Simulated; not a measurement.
## Relaxing Cu$_{2}$Sb

Method: DFT PBEsol, scalar-relativistic, plane waves, PAW. (420 eV cutoff, 10×10×6 k-mesh, Gaussian smearing of 0.10 eV, no spin polarisation)

What was changed: relaxed at 20 GPa.

Other phases may be more stable at this pressure.

Command:

```bash
dft run input.yaml --threads 1 --pin off --max-ram 2560MiB --backend cpu --events-out ev --progress --plain --runs-dir out
```

Input:

```yaml
crystal:
  lattice:
    - [3.7598948669, 0.0, 0.0]
    - [0.0, 3.7598948669, 0.0]
    - [0.0, 0.0, 5.8369971403]
  atoms:
    - { symbol: Cu, position: [0.0, 0.0, 0.0] }
    - { symbol: Cu, position: [0.5, 0.5, 0.0] }
    - { symbol: Cu, position: [0.0, 0.5, 0.2671211056] }
    - { symbol: Cu, position: [0.5, 0.0, 0.7328788944] }
    - { symbol: Sb, position: [0.0, 0.5, 0.6934672156] }
    - { symbol: Sb, position: [0.5, 0.0, 0.3065327844] }
basis:
  ecutwfc: 420
kpoints:
  mp_grid: { grid: [10, 10, 6] }
hamiltonian:
  xc: pbesol
scf:
  occupations: { method: gaussian, width: 0.1 }
output:
  forces: true
  stress: true
  eigenvalues: true
relax:
  adjacent_minimum: "off"
  f_tol: 0.008
  max_steps: 50
  cell: { stress_tol: 0.08, p_target: 20.0 }
```

F is the free energy. Steps run on the plane waves of an earlier cell, but the last one, and at times one on the way, on a freshly chosen basis, so a repeated geometry can differ a little in energy. The relaxation lowers the enthalpy F + PV at the target pressure, so F itself can rise.

Steps:

```
step F − F(1) (eV) largest force component (eV/Å) V (Å³/atom) P (GPa)
   1         0.0000                           0.254       13.753    21.41
   2        -0.0574                           0.037       13.821    20.06
   3        -0.0581                           0.018       13.820    20.01
   4        -0.0574                           0.002       13.819    20.00
   5        -0.0576                           0.002       13.819    19.99
```

Relaxed structure:

```yaml
crystal:
  lattice:
    - [3.75382, 0.00000, 0.00000]
    - [0.00000, 3.75382, 0.00000]
    - [0.00000, 0.00000, 5.88419]
  atoms:
    - { symbol: Cu, position: [0.00000, 0.00000, 0.00000] }
    - { symbol: Cu, position: [0.50000, 0.50000, 0.00000] }
    - { symbol: Cu, position: [0.00000, 0.50000, 0.26844] }
    - { symbol: Cu, position: [0.50000, 0.00000, 0.73156] }
    - { symbol: Sb, position: [0.00000, 0.50000, 0.69091] }
    - { symbol: Sb, position: [0.50000, 0.00000, 0.30909] }
```

Symmetry: P4/nmm, No. 129, tetragonal system. Conventional cell: a = 3.754 Å, b = 3.754 Å, c = 5.884 Å, α = 90.00°, β = 90.00°, γ = 90.00°. Cu (site symmetry -4m2) is surrounded by 8 Cu at 2.45 to 2.65 Å and 4 Sb at 2.61 Å. Around Cu (site symmetry 4mm) lie 4 Cu at 2.45 Å and 5 Sb at 2.49 to 2.67 Å. Around Sb (site symmetry 4mm) lie 9 Cu at 2.49 to 2.67 Å.

The run converged. It took 65 s on 1 thread of Intel(R) Xeon(R) 6975P-C (Granite Rapids), with other jobs on the host, peak memory 0.63 GiB.